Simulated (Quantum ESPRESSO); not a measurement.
# Ga2Cu under changes of volume

One of the cells (15.588 Å³/atom); the others are scaled copies at fixed shape and fractional positions:

```
Ga Cu
1.0
     2.83000    0.00000    0.00000
     0.00000    2.83000    0.00000
     0.00000    0.00000    5.83900
Ga Cu
2 1
Direct
  0.50000 0.50000 0.70500
  0.50000 0.50000 0.29500
  0.00000 0.00000 0.00000
```

- Program: Quantum ESPRESSO 7.5
- Functional: PBE
- Potentials or basis: SSSP 1.3 efficiency PBE
- Cutoff: 952 eV
- Density cutoff: 7619 eV
- k mesh: 9 × 9 × 5
- Occupations: fermi-dirac, width 0.05 eV
- Spin: no spin polarisation

| volume (Å³/atom) | energy over the lowest point (meV/atom) | pressure (GPa) | largest force (eV/Å) |
| --- | --- | --- | --- |
| 14.653 | 26.56 | 7.5 | 0.993 |
| 14.964 | 13.77 | 5.1 | 0.972 |
| 15.276 | 5.37 | 3.0 | 0.953 |
| 15.588 | ? | ? | ? |
| 15.900 | 0.00 | -0.6 | 0.919 |
| 16.212 | 2.24 | -2.1 | 0.904 |
| 16.523 | 7.31 | -3.4 | 0.889 |

Question: What does the run at 15.588 Å³/atom give?

Answer: Energy over the lowest point 0.92 meV/atom; pressure 1.1 GPa; largest force 0.935 eV/Å.

Worked out: A Birch-Murnaghan fit of order 3 (a polynomial in V^(-2/3)) to the other rows has its minimum at 15.83 Å³/atom with B0 = V·E''(V) = 84 GPa and B' = 4.6 at fixed shape and positions, which overstates the stiffness. It gives 0.91 meV/atom at 15.588 Å³/atom, against the run's 0.92, and -dE/dV = 1.3 GPa, against 1.1.

Energies are extrapolated to zero smearing.

Run times: 7 timed runs behind this (PBE single point; inputs of 3 atoms) took 2.1 to 2.3 min of wall time each (median 2.2 min), on one thread of Arm Neoverse V1. Launch command: `OMP_NUM_THREADS=1 pw.x -in pw.in > pw.out`. The hosts were shared with other jobs.
